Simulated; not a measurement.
Structures of KMgF3: which is lowest?

Plane-wave DFT with scalar-relativistic PAW potentials, cutoff 420 eV, Γ-centred meshes chosen by cell and gap, Gaussian smearing with energies taken to zero width. Every cell was relaxed (cell and atoms) in a run of its own, within the symmetry of its start. Functional: PBE.

Relaxed structures (starts from databases or built by putting these elements on another compound's sites):
A. R-3c, 10 atoms in the computed cell, a = 6.299 Å, c = 17.212 Å; sites (symmetry × multiplicity) K -3. × 6, Mg 32 × 6, F .2 × 18; start: built
B. Pm-3m, 5 atoms in the computed cell, a = 4.054 Å; sites (symmetry × multiplicity) K m-3m × 1, Mg m-3m × 1, F 4/mm.m × 3; start: database
C. I4mm, 5 atoms in the computed cell, a = 3.900 Å, c = 13.504 Å; sites (symmetry × multiplicity) K 4mm × 2, Mg 4mm × 2, F 2mm. × 4 + 4mm × 2; start: built

**Question.** Rank them by energy. Could pressure change the order?

**Answer.**
```csv
structure,group,E − E(lowest) (meV/atom),V (Å³/atom),gap on mesh (eV)
B,Pm-3m,0.0,13.32,6.96
C,I4mm,157,20.55,5.10
A,R-3c,280,19.71,5.54
```

B is lowest, 157 meV/atom under C. The lowest is also the densest of these, so pressure wouldn't bring one of the others in at first order. Other structures may lie lower than all of these, and vibrations aren't counted.

Time and hardware: 3 timed runs behind this (PBE cell relaxation; inputs of 5 to 10 atoms) took 7.4 to 50 s of wall time each, on one thread of various AMD EPYC, Arm Neoverse and Intel Xeon processors. Launch command: `dft run input.yaml --threads 1 --pin off --max-ram 2560MiB --backend cpu --events-out ev --progress --plain --runs-dir out`. The hosts were shared, so the times are rough. The program was a development build.
